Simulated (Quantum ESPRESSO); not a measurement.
The system is Si.

```
Si
1.0
     3.83132    0.00000    0.00000
    -1.91566    3.31802    0.00000
     0.00000    0.00000    6.33262
Si
4
Cartesian
  1.9157 1.1060 5.9336
  0.0000 2.2120 2.7673
  1.9157 1.1060 3.5653
  0.0000 2.2120 0.3990
```

This isn't the form of Si at room conditions, which is diamond.

Base run:

```yaml
Program: Quantum ESPRESSO 7.5
Functional: LDA
Potentials_or_basis: GBRV 1.5 LDA
Cutoff: 612 eV
Density_cutoff: 4898 eV
k_mesh: 10 × 10 × 4, shifted
Occupations: fermi-dirac, width 0.05 eV
Spin: no spin polarisation
```

Its results: pressure -2.1 GPa; largest force 0.013 eV/Å; electronic dielectric tensor (diagonal) 13.42, 13.42, 14.59.

Q: The run is repeated on the same cell with these changes: functional from LDA to PBEsol; potentials or basis from GBRV 1.5 LDA to GBRV 1.5 PBEsol. What comes out?

A: Pressure -0.5 GPa; largest force 0.006 eV/Å; electronic dielectric tensor (diagonal) 13.37, 13.37, 14.55.

Not every run made on this cell is shown here.

Run times: of two timed runs behind this (inputs of 4 atoms), the shorter needed 3.7 min of wall time and the longer 4.1 min, on one thread of Arm Neoverse V1. The hosts were shared, so the times are rough.
